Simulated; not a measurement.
# Al3Cu: how settings move the results

An exercise on one series of results from a longer session: the logs are not shown, and one member is left open.

Method: DFT PBE, scalar-relativistic, plane waves, PAW for the base; runs at other levels say so in their headings and inputs.

## The structure to begin with

The structure is tetragonal, space group P4/mmm (No. 123). The conventional cell has a = 2.778 Å, b = 2.778 Å, c = 7.513 Å, α = 90.00°, β = 90.00°, γ = 90.00°. Al (site symmetry 4/mmm) has 12 Al at 2.78 to 2.85 Å as nearest neighbours. Al (site symmetry 4mm) is surrounded by 4 Cu at 2.60 Å and 8 Al at 2.78 to 2.85 Å. Around Cu (site symmetry 4/mmm) lie 8 Al at 2.60 Å and 4 Cu at 2.78 Å.

Structure file:

```cif
data_structure
_symmetry_space_group_name_H-M 'P 1'
_symmetry_Int_Tables_number 1
_cell_length_a 2.7784
_cell_length_b 2.7784
_cell_length_c 7.5134
_cell_angle_alpha 90.000
_cell_angle_beta 90.000
_cell_angle_gamma 90.000
_cell_volume 58.00
loop_
_atom_site_label
_atom_site_type_symbol
_atom_site_fract_x
_atom_site_fract_y
_atom_site_fract_z
_atom_site_occupancy
Al1 Al 0.00000 0.00000 0.50000 1
Al2 Al 0.50000 0.50000 0.22612 1
Al3 Al 0.50000 0.50000 0.77388 1
Cu1 Cu 0.00000 0.00000 0.00000 1
```

Source of the structure: the Materials Project (structure only). It is taken as it stands there.

Set-up of the first run:

input.yaml

```yaml
crystal:
  lattice:
    - [2.7784054294, 0.0, 0.0]
    - [0.0, 2.7784054294, 0.0]
    - [0.0, 0.0, 7.51340341]
  atoms:
    - { symbol: Al, position: [0.0, 0.0, 0.5] }
    - { symbol: Al, position: [0.5, 0.5, 0.22611551] }
    - { symbol: Al, position: [0.5, 0.5, 0.77388449] }
    - { symbol: Cu, position: [0.0, 0.0, 0.0] }
basis:
  ecutwfc: 420
kpoints:
  mp_grid: { grid: [6, 6, 4] }
hamiltonian:
  xc: pbe
scf:
  occupations: { method: gaussian, width: 0.1 }
output:
  forces: true
  stress: true
  eigenvalues: true
```

The run is started by

```bash
> dft run input.yaml --threads 1 --pin off --max-ram 2560MiB --backend cpu --events-out ev --progress --plain --runs-dir out
```

Steps of the session up to this table: A first look at the start; Base run on a denser mesh; Relaxing with functional LDA; Relaxation, functional: PBEsol; Relaxing with functional PBE; Relaxing with functional r2SCAN.

One table of the session follows, with a row left open; its other results are not shown here.

```
functional  a (Å)  c (Å)  volume (Å³/atom)
       LDA      ?      ?                 ?
    PBEsol  2.780  7.603             14.69
       PBE  2.803  7.676             15.08
    r2SCAN  2.774  7.592             14.60
```

Q: Estimate the row for LDA from the others.

**Answer.** a (Å): 2.755; c (Å): 7.530; volume (Å³/atom): 14.29. In the column «a (Å)» it is the lowest.

CPU times come from a shared host, so they are rough.

Wall time of the runs with 4 atoms in the input, where recorded: PBE single point (2 runs), 1.8 to 10 s each; PBEsol cell relaxation, 40 s; PBE cell relaxation, 44 s; LDA cell relaxation, 54 s; r2SCAN cell relaxation, 84 s. They ran on one thread of Arm Neoverse V2 or Intel Xeon at 2.7 GHz. Each time covers all that its run computed. The machines were shared, and the program was a development build.
